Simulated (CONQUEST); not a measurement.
# SnS (Pnma) in CONQUEST: further runs

The runs below take SnS through single point, with PBE.

Everything below comes from runs of CONQUEST 1.3. Logs are shortened: lines on timing, memory, paths and dates and some standing lists are left out, and cuts for length are marked.

## Step 1: The undisturbed crystal

The structure is orthorhombic, space group Pnma (No. 62). The conventional cell has a = 11.200 Å, b = 3.987 Å, c = 4.334 Å, α = 90.00°, β = 90.00°, γ = 90.00°. Sn (site symmetry m) is surrounded by 3 S at 2.63 to 2.67 Å. S (site symmetry m) is surrounded by 3 Sn at 2.63 to 2.67 Å.

## Step 2: Single point, PBE (atoms moved at random, drawn with an rms of 0.05 Å)

Conquest_input reads:

```
IO.Title SnS
IO.Coordinates coords.dat
IO.FractionalAtomicCoords T
IO.Iprint 2
IO.Iprint_init 1
General.NumberOfSpecies 2
General.PseudopotentialType hamann
AtomMove.TypeOfRun static
AtomMove.FullStress T
Grid.GridCutoff 300
DM.SolutionMethod diagon
Diag.MPMesh T
Diag.GammaCentred T
Diag.MPMeshX 7
Diag.MPMeshY 6
Diag.MPMeshZ 3
Diag.kT 0.00183747
minE.SCTolerance 1e-6
SC.MaxIters 100
IO.AtomChargeOutput T
%block ChemicalSpeciesLabel
1 118.710 Sn
2 32.070 S
%endblock
```

coords.dat reads:

```
    7.5343380589     0.0000000000     0.0000000000
    0.0000000000     8.1900730241     0.0000000000
    0.0000000000     0.0000000000    21.1649325958
8
  0.7504380000   0.8735710000   0.8773280000 1 T T T
  0.2558100000   0.3785140000   0.6189860000 1 T T T
  0.7460680000   0.6268650000   0.3814340000 1 T T T
  0.2522730000   0.1150420000   0.1199160000 1 T T T
  0.7418980000   0.5267700000   0.1525180000 2 T T T
  0.2450280000   0.0160570000   0.3454980000 2 T T T
  0.7399520000   0.9675110000   0.6477310000 2 T T T
  0.2606230000   0.4807950000   0.8562270000 2 T T T
```

Potentials or basis: PseudoDojo NC PBE, DZP, grid cutoff 300 Ha.

Launch:

```bash
Conquest
```

The program printed:

```text
Simulation cell dimensions:     7.5343 a0 x     8.1901 a0 x    21.1649 a0

      Atomic coordinates (a0)
         Atom         X         Y         Z  Species
            1    5.6541    7.1546   18.5686        1
            2    1.9274    3.1001   13.1008        1
            3    5.6211    5.1341    8.0730        1
            4    1.9007    0.9422    2.5380        1
            5    5.5897    4.3143    3.2280        2
            6    1.8461    0.1315    7.3124        2
            7    5.5750    7.9240   13.7092        2
            8    1.9636    3.9377   18.1220        2

         Monkhorst-Pack mesh:   7 x   6 x   3 gamma-centred
        This calculation includes non-local pseudopotentials,
         with a maximum core radius of      7.58370955

    Job title: SnS
    Job to be run: static calculation

[... 5 lines left out ...]
      Using Fermi-Dirac smearing

    Integration grid size:     60 x   64 x  180

    Integration grid spacing:  0.126 a0 x 0.128 a0 x 0.118 a0

    Number of species:  2
    --------------------------------------------------------
    |   #  mass (au)  Charge (e)  SF Rad (a0)  NSF  Label  |
    --------------------------------------------------------
    |   1    118.710      14.000        7.806   18  Sn     |
    |   2     32.070       6.000        6.271   13  S      |
    --------------------------------------------------------
          SCF tolerance:                 0.00000100
          SCF iterations:               100

    The functional used will be GGA PBE96

           radial cut-off to be used is taken to be max PAO cut-off radius for this species:    7.583710

           greatest ang. mom. for making density from PAOs:  2

           radial cut-off to be used is taken to be max PAO cut-off radius for this species:    6.083497

           greatest ang. mom. for making density from PAOs:  2
    Minimum blocs/proc is    10800. Maximum blocs/proc is    10800
    set_atom_dens: In set_atomic_density, electrons :      80.000000000000
 matrix_size & matrix_size_padH =          124         124

    Screened ion int: energy:    -269.339398882549 Ha

    new_SC_potl: Starting.  Tolerance:  0.10000E-05

    PulayMixSC: Starting Pulay mixing, A_up =  0.500 A_dn =  0.500
    PulayMixSC: Spin non-polarised calculation.
          Harris-Foulkes Energy            :      -359.481735705067933 Ha
          (TS=0 as O(N) or entropic contribution is negligible)
          DFT Total Energy                 :      -359.348201919555038 Ha
          Total number of electrons        :        79.999999999993790
    PulayMixSC: Pulay iteration     1 residual:              0.16067E-02
          Harris-Foulkes Energy            :      -359.432543133187494 Ha
          GroundState Energy (E-(1/2)TS)   :      -359.432543551417950 Ha
          Free Energy (E-TS)               :      -359.432543969648350 Ha
          DFT Total Energy                 :      -359.405664504459651 Ha
          Total number of electrons        :        80.000047130489776
    PulayMixSC: Pulay iteration     2 residual:              0.72973E-03
          Harris-Foulkes Energy            :      -359.430545834605766 Ha
          GroundState Energy (E-(1/2)TS)   :      -359.430545926628781 Ha
          Free Energy (E-TS)               :      -359.430546018651853 Ha
          DFT Total Energy                 :      -359.395268197353005 Ha
          Total number of electrons        :        80.000067674902169
    PulayMixSC: Pulay iteration     3 residual:              0.36345E-03
          Harris-Foulkes Energy            :      -359.444559513622153 Ha
          GroundState Energy (E-(1/2)TS)   :      -359.444563110395677 Ha
          Free Energy (E-TS)               :      -359.444566707169201 Ha
          DFT Total Energy                 :      -359.299626967229301 Ha
          Total number of electrons        :        80.000081165243984
    PulayMixSC: Pulay iteration     4 residual:              0.59089E-03
          Harris-Foulkes Energy            :      -359.425728486866774 Ha
          GroundState Energy (E-(1/2)TS)   :      -359.425728532627488 Ha
          Free Energy (E-TS)               :      -359.425728578388259 Ha
          DFT Total Energy                 :      -359.424120026328410 Ha
          Total number of electrons        :        80.000091014190275
    PulayMixSC: Pulay iteration     5 residual:              0.96865E-04
          Harris-Foulkes Energy            :      -359.425590512315807 Ha
          GroundState Energy (E-(1/2)TS)   :      -359.425590590551508 Ha
          Free Energy (E-TS)               :      -359.425590668787152 Ha
[... 15 lines left out ...]
          Harris-Foulkes Energy            :      -359.425450401499802 Ha
          GroundState Energy (E-(1/2)TS)   :      -359.425450463002619 Ha
          Free Energy (E-TS)               :      -359.425450524505493 Ha
          DFT Total Energy                 :      -359.425450236344545 Ha
          Total number of electrons        :        80.000098644330222
    PulayMixSC: Pulay iteration     9 residual:              0.17107E-05
          Harris-Foulkes Energy            :      -359.425450469193720 Ha
          GroundState Energy (E-(1/2)TS)   :      -359.425450531452725 Ha
          Free Energy (E-TS)               :      -359.425450593711787 Ha
          DFT Total Energy                 :      -359.425449607550661 Ha
          Total number of electrons        :        80.000098293906731
    PulayMixSC: Pulay iteration    10 residual:              0.15690E-05
          Harris-Foulkes Energy            :      -359.425450443853151 Ha
          GroundState Energy (E-(1/2)TS)   :      -359.425450505087269 Ha
          Free Energy (E-TS)               :      -359.425450566321445 Ha
          DFT Total Energy                 :      -359.425449886182491 Ha
          Total number of electrons        :        80.000098110812075
    PulayMixSC: Pulay iteration    11 residual:              0.12149E-05
          Harris-Foulkes Energy            :      -359.425450355767680 Ha
          GroundState Energy (E-(1/2)TS)   :      -359.425450417500485 Ha
          Free Energy (E-TS)               :      -359.425450479233234 Ha
          DFT Total Energy                 :      -359.425450347742412 Ha
          Total number of electrons        :        80.000098062363392
    PulayMixSC: Pulay iteration    12 residual:              0.30322E-06
    PulayMixSC: Reached SCF tolerance of  0.30322E-06 after     12 iterations
      | Number of electrons      =        80.000098
      |* band energy as 2Tr[K.H] =       -53.239710051934495 Ha
      |  screened ion-ion energy =      -269.339398882549119 Ha
      |  Ha correction           =         1.598329578396581 Ha
      |  XC correction           =       -38.444672934330676 Ha
      | GS Energy as E-(1/2)TS   =      -359.425450417500485 Ha
      | Free Energy as E-TS      =      -359.425450479233234 Ha
      |* Harris-Foulkes energy   =      -359.425450355767680 Ha
      |* DFT total energy        =      -359.425450347742412 Ha
      |  estimated accuracy      =        -0.000000008025268 Ha

    force: Forces on atoms (Ha/a0)
    force:  Atom   X              Y              Z
    force:     1   0.0026478768   0.0079487239   0.0104191763
    force:     2  -0.0028751206   0.0017399530  -0.0003700259
    force:     3   0.0000677920  -0.0067467437   0.0050297143
    force:     4  -0.0018046781   0.0001017404  -0.0125151149
    force:     5   0.0024035301  -0.0000773444  -0.0065442989
    force:     6  -0.0002613732   0.0069809344   0.0141727428
    force:     7   0.0043996086  -0.0007431951  -0.0067546667
    force:     8  -0.0045712555  -0.0092569629  -0.0033622023

    force: Maximum force :        0.01417274(Ha/a0) on atom         6 in z direction
    force: Force Residual:        0.01062194 Ha/a0
    force: Total stress:         -3.69591527    -0.14972536     0.05226085 GPa
                            -0.14972536    -3.04299508     0.14956513
                             0.05226085     0.14956513    -4.34001790
    force: Average pressure:      3.69297608 GPa

    force: Finished force
    get_E_and_F: Change in energy during last step of electronic optimisation:  0.88085E-07

    BIBLIOGRAPHY: Please consider citing the following references in the conquest.bib file

    CONQUEST:         Bowler2002pt, Miyazaki2004, Nakata2020
    Basis:            Bowler2019
    DM:               Bowler:2006xr
    Pseudopotentials: Hamann2013, Bowler2019
    XC functional:    Perdew1996
```

Run time: 3.6 min. Hardware: 1 thread of Intel Xeon Platinum 8488C (Sapphire Rapids), shared host; peak memory 3.7 GiB.

Results:

| Quantity | Value |
| --- | --- |
| Free energy | -9780.4648 eV |
| Pressure | 3.7 GPa |
| Largest force | 0.813 eV/Å |
| Band gap on the k mesh | 0.94 eV, indirect (least direct gap 1.03 eV) |
| Mulliken charges | Sn +0.58, +0.55, +0.57; S -0.56, -0.59, -0.57 e |

Forces on the atoms (eV/Å):
```
Sn   0.136  0.409  0.536
Sn  -0.148  0.089 -0.019
Sn   0.003 -0.347  0.259
Sn  -0.093  0.005 -0.644
S    0.124 -0.004 -0.337
S   -0.013  0.359  0.729
S    0.226 -0.038 -0.347
S   -0.235 -0.476 -0.173
```

Stress tensor (GPa, compression positive):
```
 3.70  0.15 -0.05
 0.15  3.04 -0.15
-0.05 -0.15  4.34
```

Caveat: Mulliken charges move with the basis; spin-orbit coupling is left out, which moves the levels of the heavy elements; an odd mesh through Γ misses points on the zone boundary, where band edges often lie; the basis of atomic orbitals isn't converged, which shifts pressures, moduli and gaps.

(Part 1 of 2 ends here.)
